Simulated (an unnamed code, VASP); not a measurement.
**One calculation of Mn3Si, two programs**

File INCAR:

```
ALGO = Normal ; EDIFF = 1E-6
EDIFFG = -0.01 ; ENCUT = 600
GGA = PS ; IBRION = 2
ISIF = 3 ; ISMEAR = -1
ISPIN = 2 ; KPAR = 2
LASPH = T ; LCHARG = F
LMAXMIX = 4 ; LORBIT = 11
LREAL = F ; LWAVE = F
MAGMOM = 4 4 4 0 ; NELM = 150
NSW = 60 ; PREC = Accurate
SIGMA = 0.05
```

Contents of KPOINTS:

```
k-points
0
Gamma
  8 8 8
```

File POSCAR:

```
Mn3Si
1.0
    0.0000000000      2.8610000000      2.8610000000
    2.8610000000      0.0000000000      2.8610000000
    2.8610000000      2.8610000000      0.0000000000
Mn Si
3 1
Direct
    0.7500000000      0.7500000000      0.7500000000
    0.2500000000      0.2500000000      0.2500000000
    0.5000000000      0.5000000000      0.5000000000
    0.0000000000      0.0000000000      0.0000000000
```

input.yaml

```yaml
crystal:
  lattice:
    - [0.0, 2.861, 2.861]
    - [2.861, 0.0, 2.861]
    - [2.861, 2.861, 0.0]
  atoms:
    - { symbol: Mn, position: [0.75, 0.75, 0.75], spin: 4.0 }
    - { symbol: Mn, position: [0.25, 0.25, 0.25], spin: 4.0 }
    - { symbol: Mn, position: [0.5, 0.5, 0.5], spin: 4.0 }
    - { symbol: Si, position: [0.0, 0.0, 0.0] }
hamiltonian:
  xc: pbesol
  pseudopotentials: { kind: paw }
magnetization:
  spin_polarized: true
kpoints:
  mp_grid: { grid: [8, 8, 8] }
scf:
  occupations: { method: fermi_dirac, width: 0.05 }
output:
  forces: true
  stress: true
  eigenvalues: true
  write_density: true
  write_potential: true
  elf: true
  volumetric_format: npy
relax:
  f_tol: 0.01
  max_steps: 40
  cell: { stress_tol: 0.05 }
```

Alike in both runs: task relaxation of cell and atoms; functional PBEsol; k mesh 8 × 8 × 8; occupations fermi-dirac, width 0.05 eV; collinear spin, ferromagnetic start.

|  | VASP | unnamed code |
| --- | --- | --- |
| version | VASP 6.6.1 | unnamed code |
| potentials or method | VASP PAW PBE potentials, release 64 (Mn_pv, Si) | unnamed-code PAW |
| plane-wave cutoff (eV) | 600 | 420 |
| valence electrons in the cell | 43 | 49 |

```tsv
	VASP	unnamed code	unnamed code less VASP
gap on the k mesh at the Fermi level, each at its own relaxed structure (eV)	none	none	-
net moment per atom (μB)	0.27	0.27	+0.002
size of the moment on the site where the two differ most (μB)	2.25	2.14	-0.103
relaxed volume (Å³/atom)	10.79	10.77	-0.017
relaxed cell length with the largest relative difference (Å)	3.937	3.935	-0.0020
energy change over the relaxation (meV/atom)	-49	-50	-1.2
```

Site moments also hang on the region over which each program counts them. A gap of «none» marks a metal or a gap that the smearing closes. The two sets of potentials don't hold the same shells in valence.

Caveats: the PAW data sets were made with another functional, which shifts forces and pressure a little (VASP); the plane-wave basis is chosen anew once the cell has moved, so the energies of steps on either side of that aren't comparable (unnamed code); the PAW data sets come from PBE, with cores solved anew for the run's functional, which leaves a small shift of forces and pressure (unnamed code); the starting moments weren't kept (unnamed code).

Time and hardware:

- unnamed code: 20 s of wall time on 2 threads of an AMD EPYC 7R43 (Zen 3), started by `dft run input.yaml --threads 2 --pin off --max-ram 5632MiB --backend cpu --events-out ev --progress --plain --runs-dir out`.

Each time is that of a single run on a shared host, so it is rough. The unnamed code's time covers its whole relaxation, of 5 steps. The unnamed code was a development build. These times show the scale of the cost.
